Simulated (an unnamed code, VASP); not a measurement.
## SnTe: VASP beside the unnamed code

INCAR

```
SYSTEM = SnTe
PREC     = Accurate       ! precision mode
ENCUT    = 600            ! plane-wave cutoff, eV
EDIFF    = 1E-6           ! SCF threshold, eV
ISMEAR   = 0              ! smearing method
SIGMA    = 0.01           ! smearing width, eV
LREAL    = .False.        ! projectors in reciprocal space
LASPH    = .True.         ! aspherical terms in the spheres
NELM     = 100            ! most SCF steps
ALGO     = Normal         ! electronic algorithm
ISIF     = 3              ! what is computed and relaxed
LWAVE    = .False.        ! write WAVECAR
LCHARG   = .False.        ! write CHGCAR
GGA      = PE             ! functional
IBRION   = 2              ! ionic algorithm
NSW      = 100            ! ionic steps
EDIFFG   = -0.005         ! ionic threshold
```

File KPOINTS:

```
Automatic mesh
0
Gamma
  10 10 10
  0 0 0
```

POSCAR

```
SnTe
1.0
    0.0000000000     -3.1565000000     -3.1565000000
    3.1565000000      0.0000000000     -3.1565000000
    3.1565000000     -3.1565000000      0.0000000000
Sn Te
1 1
Direct
    0.0000000000      0.0000000000      0.0000000000
    0.5000000000      0.5000000000      0.5000000000
```

Input for the unnamed code:

```yaml
crystal:
  lattice:
    - [0.0, 3.1565, 3.1565]
    - [3.1565, 0.0, 3.1565]
    - [3.1565, 3.1565, 0.0]
  atoms:
    - { symbol: Sn, position: [0.0, 0.0, 0.0] }
    - { symbol: Te, position: [0.5, 0.5, 0.5] }
basis:
  ecutwfc: 420
kpoints:
  mp_grid: { grid: [10, 10, 10] }
hamiltonian:
  xc: pbe
scf:
  occupations: { method: gaussian, width: 0.01 }
output:
  forces: true
  stress: true
  eigenvalues: true
relax:
  adjacent_minimum: "off"
  f_tol: 0.005
  max_steps: 80
  cell: { stress_tol: 0.05 }
```

Alike in both runs: task relaxation of cell and atoms; functional PBE; k mesh 10 × 10 × 10; occupations gaussian, width 0.01 eV; no spin polarisation.

```csv
,VASP,unnamed code
version,VASP 6.6.1,unnamed code
potentials or method,"VASP PAW PBE potentials, release 64 (Sn_d, Te)","scalar-relativistic, plane waves, PAW"
plane-wave cutoff (eV),600,420
valence electrons in the cell,20,30
```

```tsv
	VASP	unnamed code	unnamed code less VASP
gap on the k mesh at the Fermi level, each at its own relaxed structure (eV)	0.05	0.06	+0.003
relaxed volume (Å³/atom)	32.93	32.96	+0.029
relaxed cell length with the largest relative difference (Å)	4.533	4.534	+0.0013
energy change over the relaxation (meV/atom)	-9	-9	-0.1
```

The two sets of potentials don't hold the same shells in valence.

Caveats: spin-orbit coupling is left out, which moves the levels of the heavy elements. Zero-point motion and thermal expansion aren't in these numbers. PBE usually gives volumes a little too large and moduli too small.
